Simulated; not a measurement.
Input and command of a calculation (plane waves; scalar-relativistic PAW potentials unless the input names others):

```yaml
crystal:
  lattice:
    - [3.17893726, 0.0, 0.0]
    - [0.0, 3.17893726, 0.0]
    - [0.0, 0.0, 3.17893726]
  atoms:
    - { symbol: Sr, position: [0.0, 0.0, 0.0] }
    - { symbol: Tl, position: [0.5, 0.5, 0.5] }
basis:
  ecutwfc: 420
kpoints:
  mp_grid: { grid: [10, 10, 10] }
hamiltonian:
  xc: pbesol
scf:
  occupations: { method: gaussian, width: 0.1 }
  max_iter: 80
output:
  forces: true
  eigenvalues: true
  stress: true
```

```bash
dft run input.yaml --threads 1 --pin off --max-ram 1331MiB --backend cpu --events-out ev --progress --plain --runs-dir out
```

Abridged log:
```
Pseudopotentials: kind: paw
Pseudopotential: Sr, paw, valence charge 10, recommended cutoff 420 eV (normal)
Pseudopotential: Tl, paw, valence charge 13, recommended cutoff 420 eV (normal)
Functional definition: PBEsol
Crystal: 2 atoms, lattice volume = 32.125 Å³
Basis set: ecut = 420 eV, 619 PW (Γ), exchange–correlation on 48×48×48 points (8 copies of the dense FFT grid, shifted against one another)
Bands: 16, of which v1, the nominal top of the filled ones, is band 12 counted from 1 (11 counted from 0)
Symmetry: 48 space group operations
Space group: Pm-3m (ITA 221), of the structure as read, at distance tolerance 3.2e-5 Å
k-points: 56 of 1000
Initial density: superposition of atomic densities (neutral atoms: chi_scale 0, normalization atom), corrected by the library's trained network
Initial wavefunctions: pseudopotential atomic-orbital guess
Functional: x = pbesol(κ = 0.804, μ = 0.12345679), c = pbesol(β = 0.046)
SCF iter   1: F=—  HF=-14783.034322 eV  |F-HF|=—  |Δ(HF+E_count)|=         —  Δρ=5.74e-3  dr2=9.48e-3  ethr=1.77e-3  ⟨swp⟩=8.0  Hψ=6013  notcnv=0
SCF iter   2: F=—  HF=-14783.031738 eV  |F-HF|=—  |Δ(HF+E_count)|=   2.58e-3  Δρ=2.89e-3  dr2=2.42e-3  ethr=4.12e-5  ⟨swp⟩=2.3  Hψ=1862  notcnv=0
SCF iter   3: F=—  HF=-14783.031020 eV  |F-HF|=—  |Δ(HF+E_count)|=   7.19e-4  Δρ=4.46e-4  dr2=3.30e-5  ethr=1.05e-5  ⟨swp⟩=2.0  Hψ=1488  notcnv=0
SCF iter   4: F=—  HF=-14783.031048 eV  |F-HF|=—  |Δ(HF+E_count)|=   2.80e-5  Δρ=2.00e-4  dr2=1.42e-5  ethr=1.43e-7  ⟨swp⟩=2.0  Hψ=1544  notcnv=0
SCF iter   5: F=—  HF=-14783.031045 eV  |F-HF|=—  |Δ(HF+E_count)|=   2.35e-6  Δρ=3.83e-5  dr2=6.84e-7  ethr=6.18e-8  ⟨swp⟩=2.0  Hψ=1314  notcnv=0
SCF iter   6: F=-14783.031045 eV  HF=-14783.031045 eV  |F-HF|=9.48e-10  |Δ(HF+E_count)|=   2.45e-7  Δρ=5.33e-6  dr2=3.57e-9  ethr=4.35e-10  ⟨swp⟩=7.1  Hψ=4874  notcnv=0
SCF 1 converged in 6 iterations: F = -14783.031045 eV  dr2 = 3.57e-9
SCF converged after 6 iterations
Free energy (F): -14783.031045 eV
Harris-Foulkes:  -14783.031045 eV  (|F-HF|=9.48e-10)
Internal energy: -14783.023174 eV  (E = F + TS)
E sigma→0 (E₀):  -14783.027110 eV
Entropy (-TS):   -0.007871 eV (-3.935 meV/atom)
Fermi energy:    21.015911 eV
--- Forces (eV/Å), atoms counted from 1 ---
  atom   1  Sr     0.00000000     0.00000000     0.00000000
  atom   2  Tl     0.00000000     0.00000000     0.00000000
--- Stress (GPa, compression-positive) ---
      106.961903       0.000000       0.000000
        0.000000     106.961903       0.000000
        0.000000       0.000000     106.961903
  P = ⅓ Tr σ = 106.9619 GPa (1069.619 kbar)
```

Task: The run was meant for a cell not far from equilibrium. Find the fault.

Result: The fault is a lattice far too small (lattice vectors times 0.800). Setting it back cures it. The run converged all the same, with an energy at zero smearing 2.9 eV/atom above the reference's, pressure 106.96 GPa, largest force 0.000 eV/Å, no gap on the mesh, so convergence alone doesn't show that an input is right. A reference run of the cell with lattice vectors 3.9737 0.0000 0.0000; 0.0000 3.9737 0.0000; 0.0000 0.0000 3.9737 Å and the atoms in their places converged with pressure 1.17 GPa, largest force 0.000 eV/Å, no gap on the mesh.

Of two timed runs behind this (inputs of 2 atoms), the shorter took 3.5 s of wall time and the longer 6.1 s, on one thread (processor not recorded). Among them: PBEsol single point, 6.1 s. The program was a development build.
